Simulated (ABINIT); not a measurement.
# MgZnO2 (P3m1) in ABINIT: relaxation of cell and atoms with LDA

Aim: the relaxation of cell and atoms of MgZnO2 with LDA.

Program: ABINIT 10.8.3 (patched build). These are calculated values, not measurements. Logs are shortened: lines on timing, memory, paths and dates and some standing lists are left out, and cuts for length are marked. The log counts tension as positive stress, the text compression.

### 1 The crystal as given

Symmetry: P3m1, No. 156, trigonal system. Conventional cell: a = 3.306 Å, b = 3.306 Å, c = 5.209 Å, α = 90.00°, β = 90.00°, γ = 120.00°. Zn (site symmetry 3m) has 4 O at 2.01 Å as nearest neighbours. Around Mg (site symmetry 3m) lie 4 O at 1.99 to 2.01 Å. O (site symmetry 3m) is surrounded by 3 Mg at 1.99 Å and 1 Zn at 2.01 Å. O (site symmetry 3m) has 3 Zn at 2.01 Å and 1 Mg at 2.01 Å as nearest neighbours.

The cell comes from a database or a generator and needn't be the stable form of this composition.

### 2 Relaxation of cell and atoms, LDA

File run.abi:

```
# Pseudopotentials
pp_dirpath "./"
pseudos "Zn.LDA_PW-JTH.xml, Mg.LDA_PW-JTH.xml, O.LDA_PW-JTH.xml"

# Structure
acell 3*1.0 Angstrom
rprim
     3.3057012125     0.0000000000     0.0000000000
    -1.6528506062     2.8628212273     0.0000000000
     0.0000000000     0.0000000000     5.2091000000
ntypat 3
znucl 30 12 8
natom 4
typat 1 2 3 3
xred
     0.6666666667     0.3333333333     0.0031840000
     0.3333333333     0.6666666667     0.4967400000
     0.6666666667     0.3333333333     0.3893440000
     0.3333333333     0.6666666667     0.8827320000
chkprim 0
chksymtnons 0
tolsym 1.0e-6

# Plane-wave basis
ecut 23.0
pawecutdg 45.0
pawovlp -1

# k points
kptopt 1
ngkpt 9 9 5
nshiftk 1
shiftk 0.0 0.0 0.0

# Exchange and correlation
ixc 7

# Bands and occupations
nband 21
occopt 3
tsmear 0.00183747

# SCF cycle
nstep 100
tolvrs 1.0e-9

# Output
iomode 3
prtwf 0
prtden 0
prteig 0
prtebands 0
enunit 2

# Relaxation
ionmov 2
ntime 60
tolmxf 0.0002
optcell 2
dilatmx 1.08
ecutsm 0.5
```

Potentials or basis: JTH PAW LDA v2.0.

The run is started by

```console
$ abinit run.abi > log 2>&1
```

run.abo:

```text
.Version 10.8.3 of ABINIT
 Symmetries : space group P3 m 1 (#156); Bravais hP (primitive hexag.)
================================================================================
 Values of the parameters that define the memory need of the present run
     intxc =       0    ionmov =       2      iscf =      17    lmnmax =      18
     lnmax =       6     mgfft =      48  mpssoang =       3    mqgrid =    3211
     natom =       4  nloc_mem =       2    nspden =       1   nspinor =       1
    nsppol =       1      nsym =       6    n1xccc =       1    ntypat =       3
    occopt =       3   xclevel =       1
       mpw =        2243          nfft =       43200          nkpt =          50
 PAW method is used; the additional fine FFT grid is defined by:
   mgfftf=        72    nfftf =    145800
================================================================================
================================================================================

--------------------------------------------------------------------------------
------------- Echo of variables that govern the present computation ------------
--------------------------------------------------------------------------------
 -outvars: echo values of preprocessed input variables --------
            acell      1.8897261259E+00  1.8897261259E+00  1.8897261259E+00 Bohr
              amu      6.53900000E+01  2.43050000E+01  1.59994000E+01
          chkprim           0
      chksymtnons           0
          dilatmx      1.08000000E+00
             ecut      2.30000000E+01 Hartree
           ecutsm      5.00000000E-01 Hartree
           enunit           2
           ionmov           2
              ixc           7
         kptrlatt        9    0    0      0    9    0      0    0    5
          kptrlen      4.92188618E+01
            natom           4
            nband          21
            ngfft          30      30      48
          ngfftdg          45      45      72
             nkpt          50
            nstep         100
             nsym           6
            ntime          60
           ntypat           3
           occopt           3
          optcell           2
        pawecutdg      4.50000000E+01 Hartree
          pawovlp     -1.0000000000E+00
           prtden           0
        prtebands           0
           prteig           0
            prtwf           0
            rprim      3.3057012125E+00  0.0000000000E+00  0.0000000000E+00
                      -1.6528506062E+00  2.8628212273E+00  0.0000000000E+00
                       0.0000000000E+00  0.0000000000E+00  5.2091000000E+00
          spgroup         156
           tolmxf      2.00000000E-04
[... 1439 lines left out ...]
 kpt#   1, nband= 21, wtk=  0.00247, kpt=  0.0000  0.0000  0.0000 (reduced coord)
  -2.45056   -1.25411   -1.25285   -1.25285   -0.45846   -0.42245   -0.02010   -0.02010
  -0.00669    0.01267    0.02304    0.02304    0.12887    0.12887    0.17245    0.18110
   0.18110    0.24791    0.43162    0.51349    0.67029
      occupation numbers for kpt#   1
   2.00000    2.00000    2.00000    2.00000    2.00000    2.00000    2.00000    2.00000
   2.00000    2.00000    2.00000    2.00000    2.00000    2.00000    2.00000    2.00000
   2.00000    0.00000    0.00000    0.00000    0.00000
 prteigrs : prtvol=0 or 1, do not print more k-points.

 Fermi (or HOMO) energy (eV) =   5.88917   Average Vxc (eV)= -10.49725
 Eigenvalues (   eV  ) for nkpt=  50  k points:
 kpt#   1, nband= 21, wtk=  0.00247, kpt=  0.0000  0.0000  0.0000 (reduced coord)
 -66.68326  -34.12600  -34.09187  -34.09187  -12.47533  -11.49544   -0.54690   -0.54690
  -0.18192    0.34488    0.62703    0.62703    3.50672    3.50672    4.69267    4.92794
   4.92794    6.74603   11.74493   13.97288   18.23951
 prteigrs : prtvol=0 or 1, do not print more k-points.

--- !EnergyTerms
iteration_state     : {dtset: 1, itime: 10, icycle: 1, }
comment             : Components of total free energy in Hartree
kinetic             :  2.54332877725431E+01
hartree             :  3.81855646151426E+01
xc                  : -8.81723922427634E+00
Ewald energy        : -9.71436921695684E+01
psp_core            :  3.01529747332687E+00
local_psp           : -1.30884786030363E+02
PAW spherical_terms :  9.75316664483600E+00
internal            : -1.60458400918359E+02
'-kT*entropy'       : -1.28710258812963E-11
total_energy        : -1.60458400918372E+02
total_energy_eV     : -4.36629552380230E+03
...

--- !EnergyTermsDC
iteration_state     : {dtset: 1, itime: 10, icycle: 1, }
comment             : '"Double-counting" decomposition of free energy'
band_energy         : -1.28591004146119E+01
Ewald energy        : -9.71436921695684E+01
psp_core            :  3.01529747332687E+00
xc_dc               : -3.56098275872765E+01
PAW spherical_terms : -1.78610842448980E+01
internal            : -1.60458406943028E+02
'-kT*entropy'       : -1.28710258812963E-11
total_energy_dc     : -1.60458406943041E+02
total_energy_dc_eV  : -4.36629568774188E+03
...

--- !EnergyTermsWithPAWCore
iteration_state     : {dtset: 1, itime: 10, icycle: 1, }
comment             : 'Components of total free energy, including PAW core contributions'
Total energy        : -2.14269374640999E+03
Total energy DC     : -2.14269375243466E+03
Total energy (eV)   : -5.83056671404102E+04
Total energy DC (eV): -5.83056673043498E+04
...

 rms coord change=  1.0215E-03   atom, delta coord (reduced):
     1        0.000000000000      0.000000000000     -0.000887716200
     2        0.000000000000      0.000000000000     -0.000308152891
     3        0.000000000000      0.000000000000     -0.001739044798
     4        0.000000000000      0.000000000000      0.002934913889

 Cartesian components of stress tensor (hartree/bohr^3)
  sigma(1 1)= -6.43247761E-07  sigma(3 2)=  0.00000000E+00
  sigma(2 2)= -6.43247446E-07  sigma(3 1)=  0.00000000E+00
  sigma(3 3)=  9.65060646E-07  sigma(2 1)= -1.71103273E-13

-Cartesian components of stress tensor (GPa)         [Pressure=  3.1523E-03 GPa]
- sigma(1 1)= -1.89250025E-02  sigma(3 2)=  0.00000000E+00
- sigma(2 2)= -1.89249932E-02  sigma(3 1)=  0.00000000E+00
- sigma(3 3)=  2.83930645E-02  sigma(2 1)= -5.03403210E-09

== END DATASET(S) ==============================================================
================================================================================

 -outvars: echo values of variables after computation  --------
            acell      6.0956808928E+00  6.0956808927E+00  9.5641705545E+00 Bohr
           etotal     -1.6045840694E+02
            fcart      5.7424902183E-28 -5.8657577146E-28  1.9731075298E-04
                       4.4173001679E-29  3.3154282734E-28 -1.3971230207E-04
                      -4.8590301847E-28  4.3355600499E-28 -1.4728452783E-05
                      -1.3251900504E-28 -1.7852306087E-28 -4.2869998124E-05
            rprim      1.0000000000E+00  0.0000000000E+00  0.0000000000E+00
                      -4.9999999999E-01  8.6602540379E-01  0.0000000000E+00
                       0.0000000000E+00  0.0000000000E+00  1.0000000000E+00
           strten     -6.4324776089E-07 -6.4324744592E-07  9.6506064630E-07
                       0.0000000000E+00  0.0000000000E+00 -1.7110327340E-13
           xangst      1.6128477058E+00  9.3117805689E-01  1.1621816306E-02
                       1.9381148142E-10  1.8623561139E+00  2.5125116224E+00
                       1.6128477058E+00  9.3117805689E-01  1.9617233675E+00
                       1.9381148142E-10  1.8623561139E+00  4.4824852146E+00
             xred      6.6666666670E-01  3.3333333330E-01  2.2962838000E-03
                       3.3333333337E-01  6.6666666663E-01  4.9643184711E-01
                       6.6666666670E-01  3.3333333330E-01  3.8760495520E-01
                       3.3333333337E-01  6.6666666663E-01  8.8566691389E-01
 Calculation completed.
```

Wall time 22 min (1 thread of Intel Xeon 6975P-C (Granite Rapids), shared host); peak memory 0.16 GiB.

Results:

```
Free energy                            : -4366.2957 eV
Relaxed volume                         : 11.40 Å³/atom
Relaxed cell                           : a = 3.226 Å, b = 3.226 Å, c = 5.061 Å, α = 90.00°, β = 90.00°, γ = 120.00°
Space group after relaxing (to 0.05 Å) : P3m1 (No. 156)
Energy gained by relaxing              : 30.4 meV/atom
Ionic steps                            : 10
Pressure after relaxing                : 0.0 GPa
Largest force after relaxing           : 0.010 eV/Å
Band gap on the k mesh                 : 1.82 eV, direct
```

Forces in eV/Å, atoms in the order of the input:
```
Zn   0.000  0.000  0.010
Mg   0.000  0.000 -0.007
O    0.000  0.000 -0.001
O    0.000  0.000 -0.002
```

Step by step:
| step | energy change (eV) | largest force (eV/Å) | pressure (GPa) | volume (Å³) |
| --- | --- | --- | --- | --- |
| 1 | 0.0000 | 0.2807 | -9.62 | 49.30 |
| 2 | -0.0733 | 0.2127 | -6.36 | 47.86 |
| 3 | -0.1205 | 0.0632 | 0.87 | 45.35 |
| 4 | -0.1212 | 0.0679 | -0.02 | 45.62 |
| 5 | -0.1213 | 0.0593 | -0.02 | 45.62 |
| 6 | -0.1215 | 0.0243 | -0.01 | 45.62 |
| 7 | -0.1215 | 0.0230 | -0.01 | 45.62 |
| 8 | -0.1216 | 0.0070 | 0.00 | 45.61 |
| 9 | -0.1216 | 0.0078 | 0.00 | 45.61 |
| 10 | -0.1216 | 0.0101 | 0.00 | 45.61 |

Final structure:
```xyz
4
Lattice="3.2257 0.0000 0.0000 -1.6128 2.7935 0.0000 0.0000 0.0000 5.0611" Properties=species:S:1:pos:R:3 pbc="T T T"
Zn    1.6128    0.9312    0.0116
Mg    0.0000    1.8624    2.5125
O     1.6128    0.9312    1.9617
O     0.0000    1.8624    4.4825
```

Levels at points of the mesh, in eV from the valence-band top:
```tsv
k point	band 15	band 16	band 17	band 18	band 19	band 20
(0.00, 0.00, 0.00)	-0.24	0.00	0.00	1.82	6.82	9.04
```

Caveat: the atomic spheres overlap.
